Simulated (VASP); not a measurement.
Runs of VASP 6.6.1 on Pd3F. The cell holds a slab with vacuum, 4 atoms: a = 2.788 Å, b = 2.788 Å, c = 19.387 Å, α = 90.00°, β = 90.00°, γ = 90.00°. 

| cell | further INCAR settings | gap on the mesh (eV) | largest force (eV/Å) |
| --- | --- | --- | --- |
| F over (2/6, 2/6) of the surface cell, its height relaxed | ALGO = Fast; EDIFF = 1e-07; NBANDS = 26 | none | 0.61 |
| F over (0/6, 3/6) of the surface cell, its height relaxed | ALGO = Fast; EDIFF = 1e-07; NBANDS = 26 | none | (a) |
| F over (1/6, 3/6) of the surface cell, its height relaxed | ALGO = Fast; EDIFF = 1e-06; NBANDS = 26 | none | 0.18 |
| F over (1/6, 1/6) of the surface cell, its height relaxed | ALGO = Fast; EDIFF = 1e-06; NBANDS = 26 | none | 0.20 |

Alike in all rows: task single point; level PBE; potentials or basis VASP PAW PBE potentials, release 64 (Pd, F); no spin polarisation; k mesh 10 × 10 × 1; cutoff (eV) 520; smearing gaussian 0.1 eV.

Fill in the values left out.

(a) 0.05.

Caveats: an odd number of electrons without spin polarisation forces a metal; a magnetic or distorted state may lie lower.

A k mesh can miss the band edges, and the runs leave out spin-orbit coupling on Pd.

A gap of «none» marks a metal or a gap under the smearing width.

Time and hardware: 4 timed runs behind this (PBE single point; inputs of 4 atoms) took 1.8 to 2.8 min of wall time each, on one MPI rank of Intel Xeon 6975P-C (Granite Rapids). Launch command: `mpirun -np 1 vasp_std > vasp.out`. The hosts were shared with other jobs, which can slow a run.
